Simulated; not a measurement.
# BaAu2: a hydrostatic pressure series

One table from this session's results is given with a row withheld; the runs are named, their logs left out.

Method: DFT PBE, scalar-relativistic, plane waves, PAW.

**The starting structure**

It takes space group P6/mmm (No. 191, hexagonal). The conventional cell has a = 4.880 Å, b = 4.880 Å, c = 4.236 Å, α = 90.00°, β = 90.00°, γ = 120.00°. Around Ba (site symmetry 6/mmm) lie 12 Au at 3.52 Å. Around Au (site symmetry -6m2) lie 3 Au at 2.82 Å.

As a file:

```xyz
3
Lattice="4.8796 0.0000 0.0000 -2.4398 4.2258 0.0000 0.0000 0.0000 4.2359" Properties=species:S:1:pos:R:3 pbc="T T T"
Ba    0.0000    0.0000    0.0000
Au    0.0000    2.8172    2.1179
Au    2.4398    1.4086    2.1179
```

This cell was relaxed beforehand with the same method: volume 29.11 Å³/atom, gap on the mesh none (metal).

Set-up of the first run:

The input, input.yaml:

```yaml
crystal:
  lattice:
    - [4.9257438092, 0.0, 0.0]
    - [-2.4628719046, 4.2658192713, 0.0]
    - [0.0, 0.0, 4.2759378601]
  atoms:
    - { symbol: Ba, position: [0.0, 0.0, 0.0] }
    - { symbol: Au, position: [0.3333333333, 0.6666666667, 0.5] }
    - { symbol: Au, position: [0.6666666667, 0.3333333333, 0.5] }
basis:
  ecutwfc: 420
kpoints:
  mp_grid: { grid: [12, 12, 10] }
hamiltonian:
  xc: pbe
scf:
  occupations: { method: gaussian, width: 0.1 }
output:
  forces: true
  stress: true
  eigenvalues: true
relax:
  adjacent_minimum: "off"
  f_tol: 0.008
  max_steps: 50
  cell: { stress_tol: 0.08, p_target: -3.0 }
```

On the command line:

```
$ dft run input.yaml --threads 1 --pin off --max-ram 1331MiB --backend cpu --events-out ev --progress --plain --runs-dir out
```

Among the steps run: -3 GPa; 3 GPa; Relaxing at 8 GPa; 15 GPa; Target pressure 30 GPa; 60 GPa.

One of the session's tables, all rows but one given; the rest of the session is left out.

Lengths are those of the vectors of the cell that was run:

| P (GPa) | V (Å³/atom) | a (Å) | b (Å) | c (Å) | ΔH (eV/atom) |
| --- | --- | --- | --- | --- | --- |
| -3 | 31.76 | 4.953 | 4.953 | 4.483 | -0.568 |
| 0 | 29.11 | 4.880 | 4.880 | 4.236 | 0.000 |
| 3 | ? | ? | ? | ? | ? |
| 8 | 24.91 | 4.807 | 4.807 | 3.735 | 1.338 |
| 15 | 22.66 | 4.788 | 4.788 | 3.424 | 2.374 |
| 30 | 19.84 | 4.752 | 4.752 | 3.044 | 4.345 |
| 60 | 17.40 | 4.614 | 4.614 | 2.832 | 7.805 |

Estimate the missing values for P (GPa) = 3.

Worked estimate for «V (Å³/atom)». A straight line through the neighbours (0, 29.11) and (8, 24.91) gives 29.11 + (24.91 − 29.11) × (3 − 0) / (8 − 0) = 27.54; a parabola fitted to 4 rows on both sides gives 27.35.

**Answer.** V (Å³/atom): 27.20; a (Å): 4.845; b (Å): 4.845; c (Å): 4.013; ΔH (eV/atom): 0.526. In «V (Å³/atom)» the line misses by +0.34 and the parabola by +0.15.

ΔH is E + PV over the energy at zero pressure; a, b and c are the vectors of the computed cell. 

Caveats from the session: Other structures may take over in this range; these runs cannot find them.

Time and hardware: 7 timed runs behind this (inputs of 3 atoms) took 63 to 77 s of wall time each (median 68 s), on one thread of AMD EPYC 7B13 (Zen 3), where recorded. Among them: PBE cell relaxation, 77 s. Some hosts were shared with other jobs. The program was a development build.
